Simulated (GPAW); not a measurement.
The system is HfCo.

```
CELL_PARAMETERS angstrom
3.16400 0.00000 0.00000
0.00000 3.16400 0.00000
0.00000 0.00000 3.16400
ATOMIC_POSITIONS crystal
Hf 0.50475 0.50125 0.50449
Co 0.99525 0.99875 0.99551
```

The cell isn't the ideal one: all atoms moved at random, sigma 0.02 Å a component.

| Quantity | Value |
| --- | --- |
| Program | GPAW 26.7.0 |
| Task | relaxation of the atoms |
| Functional | PBE |
| Dispersion | D4 |
| Potentials or basis | GPAW PAW data sets (gpaw-data 1.2.1) |
| Cutoff | 600 eV |
| Basis | pw |
| k mesh | 6 × 6 × 6 |
| Occupations | fermi-dirac, width 0.05 eV |
| Spin | collinear spin, ferromagnetic start |
| Starting moments | [0.0, 2.0] μB |

At the start: volume 15.84 Å³/atom.

Where does the relaxation end?

Over 3 steps the energy falls by 2.0 meV/atom; space group Pm-3m (No. 221, to 0.05 Å); moment 0.98 μB per cell.

The path:
| step | energy change (eV) | largest force (eV/Å) |
| --- | --- | --- |
| 1 | 0.0000 | 0.1937 |
| 2 | -0.0010 | 0.1686 |
| 3 | -0.0040 | 0.0035 |

Final structure:
```cif
data_structure
_symmetry_space_group_name_H-M 'P 1'
_symmetry_Int_Tables_number 1
_cell_length_a 3.1640
_cell_length_b 3.1640
_cell_length_c 3.1640
_cell_angle_alpha 90.000
_cell_angle_beta 90.000
_cell_angle_gamma 90.000
_cell_volume 31.67
loop_
_atom_site_label
_atom_site_type_symbol
_atom_site_fract_x
_atom_site_fract_y
_atom_site_fract_z
_atom_site_occupancy
Hf1 Hf 0.50031 0.50000 0.50005 1
Co1 Co 0.99985 0.00001 0.00011 1
```

Caveat: each step starts from the last one's moments, so a moment once lost doesn't come back; the real-space grid changes only in steps as the cell moves; pairwise dispersion overbinds metals, which lowers pressure and volume.

The PBE+D4 relaxation behind this (2 atoms in its input) needed 2.4 min on one thread of Arm Neoverse V2. The host was shared with other jobs, which can slow a run.
